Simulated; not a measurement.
## ScCu, one cell by several methods

```xyz
2
Lattice="3.2409 0.0000 0.0000 0.0000 3.2409 0.0000 0.0000 0.0000 3.2409" Properties=species:S:1:pos:R:3 pbc="T T T"
Sc    1.6204    1.6204    1.6204
Cu    0.0000    0.0000    0.0000
```

Atom numbers follow the list: Sc1, Cu2.

Structure from Materials Project entry mp-1169 (possibly hypothetical), not relaxed further.

All numbers are computed: DFT, r2SCAN, PAW with the program's default frozen-core files, scalar-relativistic; DFT, r2SCAN, all-electron PAW with datasets made for the crystal, scalar-relativistic; DFT, r2SCAN, all-electron LAPW, scalar-relativistic.

For PAW: a Γ-centred 13×13×13 k mesh, Fermi–Dirac smearing of 0.05 eV, cutoff 500 eV, no spin polarisation; the PAW files were made with PBE, and the program remakes their frozen cores for this functional. The crystal-made all-electron datasets (AE datasets) take a cutoff of 240 eV at this cell. LAPW targets a basis error of 1 meV/atom. The runs share mesh, smearing and spin set-up. Plane-wave (PAW) pressures include the program's estimate of the Pulay term.

Stress and pressure are positive in compression.

Levels count from the Fermi level.

```tsv
quantity	PAW	AE datasets	LAPW
pressure (GPa)	-0.31	-0.28	-0.29
highest filled level at Γ (eV)	-3.071	-3.069	-3.069
lowest empty level at Γ (eV)	0.730	0.731	0.731
highest filled level at R (eV)	-1.546	-1.547	-1.547
lowest empty level at R (eV)	3.411	3.415	3.415
```

Run times: 3 timed runs behind this (inputs of 2 atoms) took 21 to 28 s of wall time each, on one thread (processor not recorded). The program was a development build.
